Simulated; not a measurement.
Runs of the program on Si. The structure is tetragonal, space group I4_1/amd (No. 141). The conventional cell has a = 4.743 Å, b = 4.743 Å, c = 2.659 Å, α = 90.00°, β = 90.00°, γ = 90.00°. Around Si (site symmetry -4m2) lie 6 Si at 2.46 to 2.66 Å. This isn't the form of Si at room conditions, which is diamond.

| task | level | cell | smearing | points for each segment of the path | gap on the mesh (eV) | pressure (GPa) | relaxed volume (Å³/atom) |
| --- | --- | --- | --- | --- | --- | --- | --- |
| single point | PBE | as given | gaussian 0.012 eV | - | none | 3.2 | - |
| single point | PBE | as given | gaussian 0.019 eV | - | none | 3.2 | - |
| relaxation of cell and atoms | PBE+D4 | relaxed | fermi-dirac 0.05 eV | - | none | 0.0 | 14.78 |
| single point | PBE | as given | gaussian 0.024 eV | - | none | 3.2 | - |
| band structure | RPBE | as given | fermi-dirac 0.05 eV | 14 | none | 4.7 | - |
| relaxation of cell and atoms | RPBE | relaxed | fermi-dirac 0.05 eV | - | none | 0.0 | (a) |
| single point | PBE | as given | gaussian 0.017 eV | - | none | 3.2 | - |
| single point | PBE | as given | gaussian 0.026 eV | - | none | 3.2 | - |
| single point | PBE | as given | gaussian 0.027 eV | - | none | 3.2 | - |
| single point | PBE | as given | gaussian 0.028 eV | - | none | 3.2 | - |
| single point | PBE | as given | gaussian 0.025 eV | - | none | 3.2 | - |
| relaxation of cell and atoms | PBE+D3(BJ) | relaxed | fermi-dirac 0.05 eV | - | none | 0.0 | 14.74 |

Alike in all rows: potentials or basis built-in PAW; no spin polarisation; k mesh 11 × 11 × 11; cutoff (eV) 420.

Question: Estimate the missing entries.

Answer: (a) 15.53.

Caveats: the plane-wave basis is chosen anew once the cell has moved, so the energies of steps on either side of that aren't comparable (some runs); pairwise dispersion overbinds metals, which lowers pressure and volume (some runs); the PAW data sets come from PBE, with cores solved anew for the run's functional, which leaves a small shift of forces and pressure (some runs).

A gap of «none» marks a metal or a gap under the smearing width.

Wall time of the runs with 2 atoms in the input: PBE single point (8 runs), 0.35 to 0.47 s each; RPBE band structure, 0.66 s; PBE+D3(BJ) cell relaxation, 3 s; PBE+D4 cell relaxation, 3.1 s; RPBE cell relaxation, 3.7 s. They ran on 2 threads of AMD EPYC 9R45 (Zen 5). Launch command: `dft run input.yaml --threads 2 --pin off --max-ram 5632MiB --backend cpu --events-out ev --progress --plain --runs-dir out`. This isn't a like-for-like benchmark. The hosts were shared, and the program was a development build.
